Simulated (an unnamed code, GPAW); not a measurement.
## A script for CsSnI$_{3}$ (GLLB-SC)

These are simulated results from GPAW 26.7.0, not measurements. The cell began as a measured structure and was relaxed with r2SCAN in plane waves (unnamed code). All runs are without spin polarisation.

It is cubic, Pm-3m (No. 221); conventional cell a = 6.241 Å, 48.63 Å³ an atom. Around Cs lie 12 I at 4.41 Å; around Sn lie 6 I at 3.12 Å; around I lie 2 Sn at 3.12 Å and 4 Cs at 4.41 Å.

GLLB-SC is a model potential. Its fundamental gap is the Kohn-Sham gap plus a derivative discontinuity, which the script evaluates at the band edges among the listed k points. Its total energy isn't variational and serves nothing here.

Input script:

```python
import json
from ase import Atoms
from gpaw import GPAW, PW, FermiDirac

atoms = Atoms(['Cs', 'Sn', 'I', 'I', 'I'],
              cell=[[6.24140017, 0.0, 0.0], [0.0, 6.24140017, 0.0], [0.0, 0.0, 6.24140017]],
              scaled_positions=[[0.0, 0.0, 0.0], [0.5, 0.5, 0.5], [0.0, 0.5, 0.5], [0.5, 0.0, 0.5], [0.5, 0.5, 0.0]],
              pbc=True)
calc = GPAW(mode=PW(400), xc='GLLBSC', kpts={'size': (4, 4, 4), 'gamma': True},
            occupations=FermiDirac(0.02), maxiter=100, legacy_gpaw=True, txt='gpaw.txt')
atoms.calc = calc
res = {'energy': atoms.get_potential_energy(force_consistent=True)}
res['electrons'] = calc.get_number_of_electrons()
res['k'] = calc.get_ibz_k_points().tolist()
res['levels'] = [calc.get_eigenvalues(kpt=i).tolist() for i in range(len(res['k']))]
points = [[0.0, 0.0, 0.0], [0.0, 0.5, 0.0], [0.5, 0.5, 0.0], [0.5, 0.5, 0.5]]
bands = calc.fixed_density(kpts=points, symmetry='off', nbands=round(res['electrons']) // 2 + 6, convergence={'bands': -2}, txt='bands.txt')
res['points'] = [bands.get_eigenvalues(kpt=i).tolist() for i in range(len(points))]
homo, lumo = bands.get_homo_lumo()
potential = calc.hamiltonian.xc.response.calculate_discontinuity_potential(homo, lumo)
res['discontinuity'] = bands.hamiltonian.xc.response.calculate_discontinuity(potential)
json.dump(res, open('results.json', 'w'))
print('free energy (eV):', round(res['energy'], 5))
```

Command: `python run.py`.

The log gpaw.txt, trimmed of paths, versions and times, then the last line on the terminal. An iter line gives the energy in eV and the logarithms of the changes of orbitals (plane waves alone) and density (c: converged):

```
___ ___ ___ _ _ _
 |   |   |_  | | | |

 | | | | | . | | | |

 |__ |  _|___|_____|  26.7.0
 |___|_|

Input parameters:
  kpts: {gamma: True,
         size: (4, 4, 4)}
  maxiter: 100
  mode: {ecut: 400.0,
         name: pw}
  occupations: {fixmagmom: False,
                name: fermi-dirac,
                width: 0.02}
  xc: GLLBSC

System changes: positions, numbers, cell, pbc, initial_charges, initial_magmoms

Initialize ...

species:
  Cs:
    name:    Caesium
    Z:       55.0
    valence: 9
    core:    46
    charge:  0.0  # [|e|]
    compensation charges:
      type: gauss
      rc: 0.33  # [Å]
      lmax: 2
    cutoffs:
      filter: 2.06  # [Å]
      core: 2.51  # [Å]
    projectors
    | kind |    occ | energy [eV] | rcut [Å] |

    |------|--------|-------------|----------|

    |   5s |  2.000 |     -26.300 |    1.164 |

    |   6s |  1.000 |      -2.756 |    1.164 |

    |   5p |  6.000 |     -13.212 |    1.058 |

    |    p |        |      13.999 |    1.058 |

    |    d |        |       0.000 |    1.058 |

    Using partial waves for Cs as LCAO basis

  Sn:
    name:    Tin
    Z:       50.0
    valence: 14
    core:    36
    charge:  0.0  # [|e|]
    compensation charges:
      type: gauss
      rc: 0.38  # [Å]
      lmax: 2
    cutoffs:
      filter: 2.23  # [Å]
      core: 2.35  # [Å]
    projectors
    | kind |    occ | energy [eV] | rcut [Å] |

    |------|--------|-------------|----------|

    |   5s |  2.000 |     -11.581 |    1.201 |

    |   5p |  2.000 |      -5.035 |    1.270 |

    |   4d | 10.000 |     -27.256 |    1.185 |

    |    s |        |      15.630 |    1.201 |

    |    p |        |      22.176 |    1.270 |

    |    d |        |      -0.045 |    1.185 |

    Using partial waves for Sn as LCAO basis

  I:
    name:    Iodine
    Z:       53.0
    valence: 7
    core:    46
    charge:  0.0  # [|e|]
    compensation charges:
      type: gauss
      rc: 0.37  # [Å]
      lmax: 2
    cutoffs:
      filter: 2.06  # [Å]
      core: 2.96  # [Å]
    projectors
    | kind |    occ | energy [eV] | rcut [Å] |

    |------|--------|-------------|----------|

    |   5s |  2.000 |     -20.049 |    1.164 |

    |   5p |  5.000 |     -10.166 |    1.164 |

    |    s |        |       7.162 |    1.164 |

    |    p |        |      17.045 |    1.164 |

    |    d |        |       0.000 |    1.164 |

    Using partial waves for I as LCAO basis

Reference energy: -960030.177901  # eV

Spin-paired calculation

Convergence criteria:
 Maximum [total energy] change in last 3 cyles: 0.0005 eV / valence electron
 Maximum integral of absolute [dens]ity change: 0.0001 electrons / valence electron
 Maximum integral of absolute [eigenst]ate change: 4e-08 eV^2 / valence electron
 Maximum number of scf [iter]ations: 100
 (Square brackets indicate name in SCF output, whereas a 'c' in
 the SCF output indicates the quantity has converged.)

Symmetries present (total): 48

  ( 1  0  0)  ( 1  0  0)  ( 1  0  0)  ( 1  0  0)  ( 1  0  0)  ( 1  0  0)
  ( 0  1  0)  ( 0  1  0)  ( 0  0  1)  ( 0  0  1)  ( 0  0 -1)  ( 0  0 -1)
  ( 0  0  1)  ( 0  0 -1)  ( 0  1  0)  ( 0 -1  0)  ( 0  1  0)  ( 0 -1  0)

  ( 1  0  0)  ( 1  0  0)  ( 0  1  0)  ( 0  1  0)  ( 0  1  0)  ( 0  1  0)
[... 25 lines left out ...]
  ( 0  1  0)  ( 0 -1  0)  ( 0  1  0)  ( 0 -1  0)  ( 0  0  1)  ( 0  0 -1)

64 k-points: 4 x 4 x 4 Monkhorst-Pack grid + [1/8,1/8,1/8]
10 k-points in the irreducible part of the Brillouin zone
       k-points in crystal coordinates                weights
   0:     0.00000000    0.00000000    0.00000000          1/64
   1:     0.25000000    0.00000000    0.00000000          6/64
   2:     0.25000000    0.25000000    0.00000000         12/64
   3:     0.25000000    0.25000000    0.25000000          8/64
   4:     0.50000000    0.00000000    0.00000000          3/64
   5:     0.50000000    0.25000000    0.00000000         12/64
   6:     0.50000000    0.25000000    0.25000000         12/64
   7:     0.50000000    0.50000000    0.00000000          3/64
   8:     0.50000000    0.50000000    0.25000000          6/64
   9:     0.50000000    0.50000000    0.50000000          1/64

Wave functions: Plane wave expansion
  Cutoff energy: 400.000 eV
  Number of coefficients (min, max): 4385, 4468
  Pulay-stress correction: 0.000000 eV/Ang^3 (de/decut=0.000000)
  Using FFTW library
  ScaLapack parameters: grid=1x1, blocksize=None
  Wavefunction extrapolation:
    Improved wavefunction reuse through dual PAW basis

Occupation numbers: Fermi-Dirac:
  width: 0.0200  # eV

Eigensolver
   Davidson(niter=2)

Densities:
  Coarse grid: 30*30*30 grid
  Fine grid: 60*60*60 grid
  Total Charge: 0.000000

Density mixing:
  Method: separate
  Backend: msr1
  Linear mixing parameter: 0.05
  old densities: 10
  Width of damping distribution: 1.1
  Damping of long wavelength oscillations: 20

Hamiltonian:
  XC and Coulomb potentials evaluated on a 60*60*60 grid
  Using the GLLBSC Exchange-Correlation functional
  External potential:
    NoExternalPotential

XC parameters: GLLBSC functional being used consists of
  -----------------------------------------------------------------------
  | Weight | Module     | Description                                   |

  -----------------------------------------------------------------------
  |  1.000 | SCREENING  | GGA_X_PBE_SOL with 2 nearest neighbor stencil |

  |  1.000 | RESPONSE   | eps=0.0500 eV                                 |

  |  1.000 | XC         | GGA_C_PBE_SOL with 2 nearest neighbor stencil |

  -----------------------------------------------------------------------

Total number of cores used: 1

Number of atoms: 5
Number of atomic orbitals: 26
Number of bands in calculation: 26
Number of valence electrons: 44
Bands to converge: occupied

... initialized

Initializing position-dependent things.

Density initialized from atomic densities
Creating initial wave functions:
  26 bands from LCAO basis set

     .--------------.
    /|              |

   / |              |

  /  |              |

 *   |              |

 |   |              |

 | I |     Sn       |

 |   |              |

 |   .---I----------.
 |  /              /
 | /       I      /
 |/              /
 Cs-------------*
Positions:
   0 Cs     0.000000    0.000000    0.000000    ( 0.0000,  0.0000,  0.0000)
   1 Sn     3.120700    3.120700    3.120700    ( 0.0000,  0.0000,  0.0000)
   2 I      0.000000    3.120700    3.120700    ( 0.0000,  0.0000,  0.0000)
   3 I      3.120700    0.000000    3.120700    ( 0.0000,  0.0000,  0.0000)
   4 I      3.120700    3.120700    0.000000    ( 0.0000,  0.0000,  0.0000)

Unit cell:
           periodic     x           y           z      points  spacing
  1. axis:    yes    6.241400    0.000000    0.000000    30     0.2080
  2. axis:    yes    0.000000    6.241400    0.000000    30     0.2080
  3. axis:    yes    0.000000    0.000000    6.241400    30     0.2080

  Lengths:   6.241400   6.241400   6.241400
  Angles:   90.000000  90.000000  90.000000

Effective grid spacing dv^(1/3) = 0.2080

iter:   1   -17.121626
iter:   2   -16.350593   -0.97  -1.30
iter:   3   -21.581427   -0.71  -1.23
iter:   4   -15.893987   -0.88  -1.15
iter:   5   -15.822086   -2.61  -1.48
iter:   6   -15.936447   -2.67  -1.39
iter:   7   -15.744938   -2.77  -1.31
iter:   8   -15.752403   -4.24  -1.57
iter:   9   -15.587693   -2.51  -1.53
iter:  10   -15.604270   -3.72  -3.00
iter:  11   -15.583586c  -3.89  -2.92
iter:  12   -15.581013   -4.82  -3.27
iter:  13   -15.577702c  -5.41  -3.49
iter:  14   -15.574673c  -6.08  -3.56
iter:  15   -15.573580c  -6.79  -3.73
iter:  16   -15.573405c  -7.13  -3.90
iter:  17   -15.573329c  -7.95c -4.59c

Converged after 17 iterations.

Energy contributions relative to reference atoms: (reference = -960030.177901)

Kinetic:       +162.388822
Potential:     -155.724631
External:        +0.000000
XC:             -24.232004
Entropy (-ST):   -0.000000
Local:           +1.994485
SIC:             +0.000000
--------------------------
Free energy:    -15.573329
Extrapolated:   -15.573329

GLLBSC response reference energy: 2.98895 eV (from HOMO)

Showing only first 2 kpts
 Kpt  Band  Eigenvalues  Occupancy
  0    20      0.71949    2.00000
  0    21      0.71949    2.00000
  0    22      5.90951    0.00000
  0    23      7.79747    0.00000

  1    20      0.64672    2.00000
  1    21      0.77521    2.00000
  1    22      6.00541    0.00000
  1    23      6.45655    0.00000

Fermi level: 3.25714

Gap: 0.557 eV
Transition (v -> c):
  (s=0, k=9, n=21, [0.50, 0.50, 0.50]) -> (s=0, k=9, n=22, [0.50, 0.50, 0.50])
No difference between direct/indirect transitions

free energy (eV): -15.57333
```

The gap in the log is over the mesh alone; results.json adds the listed points. GLLB-SC gives a gap of 0.79 eV (0.558 eV Kohn-Sham over the listed points plus 0.229 eV discontinuity). On the same cell, plane-wave PBE (unnamed code, 4×4×4 k points and the special points) gives a gap of 0.38 eV and r2SCAN a gap of 0.50 eV; on shared hosts these took about 16 and 35 core-seconds on the 5-atom cell. Spin-orbit coupling, left out in all these runs, can cut or reorder the gap by tenths of an eV, up to about 1 eV with Pb or Bi.

Spin-orbit coupling is left out, which matters wherever the heavy atoms make up the band edges.
